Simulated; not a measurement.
# Straining BaHg

All numbers below come from DFT r2SCAN, scalar-relativistic, plane waves, PAW. Run with 500 eV cutoff, 10×10×10 k-mesh, Gaussian smearing of 0.10 eV, no spin polarisation.

Reference structure (relaxed):

```
Ba Hg
1.0
     4.16517    0.00000    0.00000
     0.00000    4.16517    0.00000
     0.00000    0.00000    4.16517
Ba Hg
1 1
Cartesian
  0.0000 0.0000 0.0000
  2.0826 2.0826 2.0826
```

Deformation: uniaxial strain along a, with the lengths of b and c and the atoms relaxed and the angles held, all within the symmetry that the strain leaves. Energies are extrapolated to zero smearing. Stress is positive in compression, on the Cartesian axes of the cell above.

Spin–orbit coupling is left out, which can shift energies with elements as heavy as these.

| strain (%) | ΔE (meV/atom) | a (Å) | b (Å) | c (Å) | σxx (GPa) | σyy (GPa) | σzz (GPa) |
| --- | --- | --- | --- | --- | --- | --- | --- |
| -6.0 | 16.5 | 3.915 | 4.234 | 4.234 | 2.28 | 0.00 | 0.00 |
| -4.0 | 7.4 | 3.999 | 4.209 | 4.209 | 1.57 | 0.01 | 0.01 |
| -2.0 | 1.8 | 4.082 | 4.186 | 4.186 | 0.79 | 0.01 | 0.01 |
| +0.0 | 0.0 | 4.165 | 4.165 | 4.165 | 0.00 | 0.00 | 0.00 |
| +2.0 | 1.7 | 4.248 | 4.144 | 4.144 | -0.74 | -0.01 | -0.01 |
| +4.0 | 6.5 | 4.332 | 4.122 | 4.122 | -1.43 | -0.01 | -0.01 |
| +6.0 | 14.1 | 4.415 | 4.098 | 4.098 | -2.06 | 0.00 | 0.00 |

Wall-clock times with 2 atoms in the input, where recorded: r2SCAN single point, 12 s; r2SCAN cell relaxation (6 runs), 52 to 93 s each. They ran on one thread (processor not recorded). Launch command: `dft run input.yaml --threads 1 --pin off --max-ram 1331MiB --backend cpu --events-out ev --progress --plain --runs-dir out`. Each time covers all that its run computed. The program was a development build.
